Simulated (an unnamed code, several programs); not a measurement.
AgNbO₃ (P4/mbm) from a database structure, relaxed with PBE in the unnamed code (plane waves, PAW): space group P4/mbm (No. 127), tetragonal; a = 5.585 Å, c = 3.993 Å in the conventional setting, 12.45 Å³ an atom. Nb is surrounded by 6 O at 2.00–2.01 Å; Ag is surrounded by 4 O at 2.56 Å; O is surrounded by 2 Nb at 2.00 Å; O is surrounded by 2 Nb at 2.01 Å and 2 Ag at 2.56 Å. The cell was then scaled with its shape and fractional coordinates held, which makes it stiffer than a relaxed compression. (Simulation; spin polarisation is off.)

```tsv
V (Å³/atom)	E (meV/atom)
11.708	30.75
12.455	0.00
12.829	6.51
13.202	24.68
```

Problem. Pass a cubic E = c₀ + c₁u + c₂u² + c₃u³, with u = V − 12.549 Å³, through these points.

Solution. c₀ = 0.41, c₁ = +8.953, c₂ = 47.716, c₃ = -6.9204 (meV and Å³).

Problem. Where is the minimum, and what bulk modulus follows?

Solution. dE/du = 0 at u = -0.092, so V₀ = 12.46 Å³. B = V₀ d²E/dV² = 12.46 × (2c₂ + 6c₃u) = 12.46 × 99.251 = 1236 meV/Å³, and 1 meV/Å³ is 0.16022 GPa: 198 GPa. A third-order Birch-Murnaghan fit to all five points gives 12.46 Å³ and 196 GPa.

Problem. Predict the energy and the pressure at the withheld volume, 12.081 Å³.

Solution. With u = -0.468: E ≈ 7.38 meV and P = −dE/dV ≈ +6.45 GPa. The run gives 7.30 meV and, from its stress, +6.39 GPa.

Cost: 5 of the runs behind this (PBE single point; inputs of 10 atoms) took 5.8 to 6.5 s of wall time each (median 6.1 s), on 2 threads of Arm Neoverse V1. Launch command: `dft run input.yaml --threads 2 --pin off --max-ram 3686MiB --backend cpu --events-out ev --progress --plain --runs-dir out`. The hosts were shared, so the times are rough. The unnamed code was a development build.
